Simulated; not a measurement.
Wires are cut from relaxed bulk TiPt (Pm-3m, 16.07 Å³/atom, gap on the mesh 0.00 eV); atoms and period are relaxed, and energies count from that bulk.

These are results of an electronic-structure code, DFT PBE, scalar-relativistic, plane waves, PAW, not measurements.

Cutoff 420 eV, Gaussian smearing of 0.05 eV, energies at zero smearing, symmetry of each start kept, no spin polarisation.

```json
{"start": "[110] wire, 10 host atoms a period", "atoms": "10", "k mesh": "1×1×7", "excess energy (eV per host atom)": "1.046", "line energy (eV/Å)": "2.410", "period (Å)": "4.338", "gap on the mesh (eV)": "0"}
{"start": "[110] wire, 14 host atoms a period", "atoms": "14", "k mesh": "1×1×7", "excess energy (eV per host atom)": "0.847", "line energy (eV/Å)": "2.889", "period (Å)": "4.107", "gap on the mesh (eV)": "0"}
```

Spin-orbit coupling is left out, which matters for the bands of heavy elements.

Each run keeps its start's symmetry and one magnetic start, so lower states can exist.

Cost: 2 runs of about 42 core-minutes in all, on Arm Neoverse V1 (shared hosts).